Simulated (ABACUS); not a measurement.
**TiAu in ABACUS: the effect of functional**

Crystal: TiAu.

```
CELL_PARAMETERS angstrom
3.04505 0.00000 0.00000
-1.52252 2.63709 0.00000
0.00000 0.00000 4.64334
ATOMIC_POSITIONS crystal
Au 0.33333 0.66667 0.50000
Ti 0.00000 0.00000 0.00000
```

Measurements of this composition are mostly on another form, of space group No. 51.

The cell isn't the ideal one: volume scaled by 1.06.

Alike in all runs:

| Item | Value |
| --- | --- |
| Program | ABACUS 3.10.1 |
| Task | equation of state |
| Potentials or basis | SG15 ONCV 1.2 PBE |
| Cutoff | 1143 eV |
| Density cutoff | 4572 eV |
| Basis | plane waves |
| k mesh | 7 × 7 × 4 |
| Occupations | fermi-dirac, width 0.05 eV |
| Spin | no spin polarisation |

```tsv
functional	pressure (GPa)
LDA	-16.4
PBEsol	?
r2SCAN	-10.4
TPSS	-10.4
```

Q: What does the run with functional PBEsol give?

A: Pressure -12.7 GPa.

Caveats: the potentials were made for another functional, which shifts forces and pressure.

Time and hardware: 4 timed runs behind this (inputs of 2 atoms) took 8.7 to 34 s of wall time each, on 4 MPI ranks of Intel Xeon Platinum 8488C (Sapphire Rapids). The hosts were shared, so the times are rough.
